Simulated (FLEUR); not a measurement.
RbAu under changes of volume

One of the cells (34.410 Å³/atom); the others are scaled copies at fixed shape and fractional positions:

```xyz
2
Lattice="4.0980 0.0000 0.0000 0.0000 4.0980 0.0000 0.0000 0.0000 4.0980" Properties=species:S:1:pos:R:3 pbc="T T T"
Au    0.0000    0.0000    0.0000
Rb    2.0490    2.0490    2.0490
```

| Property | Result |
| --- | --- |
| Program | FLEUR MaX-R8.1 (later development tree) |
| Functional | PBEsol |
| Potentials or basis | all-electron |
| Basis | FLAPW |
| Kmax | 4.1 1/bohr |
| k mesh | 7 × 7 × 7 |
| Occupations | fermi-dirac, width 0.05 eV |
| Spin | no spin polarisation |

```tsv
volume (Å³/atom)	energy over the lowest point (meV/atom)	gap on the mesh (eV)
32.345	0.00	1.01
33.034	0.35	1.02
33.722	?	?
34.410	4.93	1.05
35.098	8.85	1.06
35.786	13.71	1.08
36.475	19.36	1.09
```

What does the run at 33.722 Å³/atom give?

Energy over the lowest point 2.05 meV/atom; gap on the mesh 1.04 eV.

Worked out: A Birch-Murnaghan fit of order 3 (a polynomial in V^(-2/3)) to the other rows has its minimum at 32.52 Å³/atom with B0 = V·E''(V) = 16.3 GPa and B' = 5.0. It gives 2.05 meV/atom at 33.722 Å³/atom, against the run's 2.05. A straight line through the other rows of the gap, of slope 0.684 eV per unit of ln V, gives 1.04 eV, against the run's 1.04.

Energies are extrapolated to zero smearing.

Caveats: spin-orbit coupling is left out, which moves the levels of the heavy elements; an odd mesh through Γ misses points on the zone boundary, where band edges often lie.

Cost: 7 timed runs behind this (PBEsol equation of state; inputs of 2 atoms) took 27 to 31 s of wall time each (median 28 s), on one thread of AMD EPYC 9R45 (Zen 5). Launch command: `inpgen -f crystal.txt -profile fastHighL; fleur_MPI`. The hosts were shared with other jobs.
